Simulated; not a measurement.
# A series in volume per atom on GdTe

Periodic Kohn-Sham DFT of a crystal at fixed atoms; pressure and stress are positive in compression; the energy is the free energy less that of spherical unpolarised free atoms; site moments are those in the method's own spheres, positive along +z. The results are calculated, by an electronic-structure code.

Cell of the first row (space group Fm-3m, No. 225):
```
cell vectors (Å)
   0.0000     3.0499     3.0499
   3.0499     0.0000     3.0499
   3.0499     3.0499     0.0000
atoms (fractions of the cell vectors)
Gd  0.00000  0.00000  0.00000
Te  0.50000  0.50000  0.50000
```

Settings of every row: method all-electron LAPW; functional PBE; relativity scalar; k mesh 9x9x9; filling fermi-dirac; smearing width 0.05 eV; basis error target 1 meV/atom; nucleus gaussian.

Atom:
| element | start moment (bohr magneton) |
| --- | --- |
| Gd | 7 |
| Te | 0 |

Limits: no spin-orbit coupling on heavy atoms; open f shell, the state may not be the lowest; the cell comes from a prototype or a list of computed structures and needn't be the stable phase; with one magnetic atom in the cell only parallel moments are possible.

| row | volume per atom (Å³) | energy less free atoms (eV/atom) | pressure (GPa) | cell moment (bohr magneton) |
| --- | --- | --- | --- | --- |
| 1 | 28.37 | ? | ? | ? |
| 2 | 29.562 | -10.0405 | 2.164 | 6.819 |
| 3 | 30.165 | -10.0464 | 0.97 | 6.816 |
| 4 | 30.769 | -10.048 | -0.099 | 6.815 |
| 5 | 31.975 | -10.0401 | -1.91 | 6.812 |

Question: what energy less free atoms and pressure should row 1 give?

Worked fit of energy less free atoms. Take u = (V_r/V)^(2/3) − 1 with V_r = 30.467 Å³ an atom, which is twice the finite (Eulerian) strain; such expansions in the strain, on which the Birch-Murnaghan equation of state is built, carry the rest volume and the bulk modulus. The shown rows have u = 0.02031, 0.00666, -0.00655, -0.03169. Least squares give energy less free atoms = −10.0477 + 0.1222 × u + 11.43 × u² eV/atom; a straight line predicts inner rows, each left out in turn, worse (root mean square 0.0048 against 3.5e-05 eV/atom). All shown rows lie on it to the printed digit. The withheld row has u = 0.04869, so the fit gives −10.0477 + 0.1222 × (0.04869) + 11.43 × (0.04869)² = -10.0147 eV/atom.

The calculation gave -10.0145 eV/atom. The fit lies 0.0002 eV/atom (0.6 % of the column's range) below it; its largest miss of a shown row is 0.0000 eV/atom. This row lies beyond the range of the fit.

Worked fit of pressure. Take u = (V_r/V)^(2/3) − 1 with V_r = 30.467 Å³ an atom, which is twice the finite (Eulerian) strain; such expansions in the strain, on which the Birch-Murnaghan equation of state is built, carry the rest volume and the bulk modulus. The shown rows have u = 0.02031, 0.00666, -0.00655, -0.03169. Least squares give pressure = 0.4209 + 81.021 × u + 235.82 × u² GPa; a straight line predicts inner rows, each left out in turn, worse (root mean square 0.1 against 0.0019 GPa). The rows lie off it by 0.000, -0.001, 0.001, 0.000. The withheld row has u = 0.04869, so the fit gives 0.4209 + 81.021 × (0.04869) + 235.82 × (0.04869)² = 4.925 GPa.

The calculation gave 4.952 GPa. The fit lies 0.027 GPa (0.39 % of the column's range) below it; its largest miss of a shown row is 0.001 GPa. This row lies beyond the range of the fit.

The other values of row 1: cell moment 6.824 bohr magneton.

Timing: 5 timed runs behind this (inputs of 2 atoms) took 56 to 75 s of wall time each (median 57 s), on one thread (processor not recorded). Launch command: `dft run input.yaml --threads 1 --pin off --max-ram 3072MiB --backend cpu --events-out ev --progress --plain --runs-dir out`. The program was a development build.
